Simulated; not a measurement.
# MgCl2: levels along high-symmetry lines

```
CELL_PARAMETERS angstrom
3.64100 0.00000 0.00000
-1.82050 3.15320 0.00000
0.00000 0.00000 5.92700
ATOMIC_POSITIONS crystal
Mg 0.00000 0.00000 0.00000
Cl 0.33333 0.66667 0.23000
Cl 0.66667 0.33333 0.77000
```

Atom numbers follow the list: Mg1, Cl2, Cl3.

The cell is COD entry 8103685, as deposited and not checked against the literature; nothing was relaxed.

Theory: DFT, PBE, all-electron LAPW, scalar-relativistic.

Numerical set-up: a Γ-centred 8×8×4 k mesh, Fermi–Dirac smearing of 0.03 eV, basis error target 0.5 meV/atom, no spin polarisation.

Points in fractions of the reciprocal vectors of this cell: Γ (0, 0, 0), M (0.5, 0, 0), K (0.333, 0.333, 0), A (0, 0, 0.5), L (0.5, 0, 0.5), H (0.333, 0.333, 0.5). The path joins them by straight lines in the order Γ–M–K–Γ–A–L–H–A–L; legs that retrace an earlier one aren't tabulated. Energies are in eV from the top of the valence band.

(1) Is there a gap, and where are the band edges?

(2) List the levels between -5 and 5 eV at the symmetry points.

## Answers

(1) 5.54 eV, direct at Γ.

(2) 
Γ: -3.12, -0.71 (×2), -0.27 (×2), 0.00
M: -3.36, -2.68, -1.49, -1.40, -0.72, -0.58
K: -3.02, -2.35 (×2), -1.64, -0.96 (×2)
A: -2.44, -1.05, -0.65 (×2), -0.33 (×2)
L: -3.44, -2.99, -1.29, -0.94, -0.73, -0.67
H: -2.86, -2.64 (×2), -1.88, -0.51 (×2)

The run behind this (3 atoms in its input) needed 11 s of wall time on one thread (processor not recorded). The program was a development build.
